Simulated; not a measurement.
**Si2W: the effect of functional**

Crystal: Si2W.

```xyz
3
Lattice="-1.6280 1.6280 3.9665 1.6280 -1.6280 3.9665 1.6280 1.6280 -3.9665" Properties=species:S:1:pos:R:3 pbc="T T T"
W     0.0000    0.0000    0.0000
Si    0.0000    0.0000    5.2778
Si    0.0000    0.0000    2.6552
```

The cell isn't the ideal one: volume scaled by 1.04.

Alike in all runs:

- Program: an electronic-structure code
- Task: single point
- Potentials or basis: all-electron LAPW, scalar-relativistic
- Basis error allowed: 0.002 eV/atom
- k mesh: 12 × 12 × 12
- Occupations: fermi-dirac, width 0.05 eV
- Spin: no spin polarisation

```csv
functional,cutoff,pressure (GPa),largest force (eV/Å)
LDA,211 eV (chosen from the basis error),-13.5,0.15
PBEsol,210 eV (chosen from the basis error),-10.1,0.08
r2SCAN,210 eV (chosen from the basis error),?,?
```

Question: What does the run with functional r2SCAN give?

Answer: Pressure -9.6 GPa; largest force 0.14 eV/Å.

Time and hardware: 3 timed runs behind this (inputs of 3 atoms) needed 7.6 to 9.3 s of wall time each, on 2 threads of AMD EPYC 9R45 (Zen 5). The hosts were shared, and the program was a development build.
